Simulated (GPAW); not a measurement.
Runs of GPAW 26.7.0 on MnS. Symmetry: F-43m, No. 216, cubic system. The conventional cell has a = 4.947 Å, b = 4.947 Å, c = 4.947 Å, α = 90.00°, β = 90.00°, γ = 90.00°. Mn (site symmetry -43m) is surrounded by 4 S at 2.14 Å. S (site symmetry -43m) has 4 Mn at 2.14 Å as nearest neighbours. The cell is a database's computed one.

| level | U | pressure (GPa) | moment (μB) |
| --- | --- | --- | --- |
| PBEsol+U | Mn d U = 8 eV | 68.7 | 4.92 |
| PBEsol | - | -2.3 | 0.22 |
| PBEsol+U | Mn d U = 4 eV | 49.9 | 4.43 |
| PBEsol+U | Mn d U = 3 eV | 43.8 | 4.24 |
| PBEsol+U | Mn d U = 6 eV | 61.5 | 4.77 |
| PBEsol+U | Mn d U = 1 eV | 21.1 | (a) |
| PBEsol+U | Mn d U = 2 eV | 36.3 | 3.94 |

Alike in all rows: task band structure; potentials or basis PAW data sets generated in the run's folder for this functional, pw; spin collinear, ferromagnetic start; cell as given; k mesh 9 × 9 × 9; cutoff (eV) 600; smearing fermi-dirac 0.05 eV.

Question: Estimate the missing entries.

Answer: (a) 3.06.

Caveats: a cell with one magnetic atom can't hold antiferromagnetic order, which such compounds often take (some runs); the pressure on the cell as given is tens of GPa (some runs); the moment fell far below its start of 4 μB, so a state of higher moment may lie lower in energy (some runs).

Wall-clock times with 2 atoms in the input: PBEsol+U band structure (6 runs), 68 to 74 s each; PBEsol band structure, 1.7 min. They ran on one thread of Arm Neoverse V1. This isn't a like-for-like benchmark. The hosts were shared, so the times are rough.
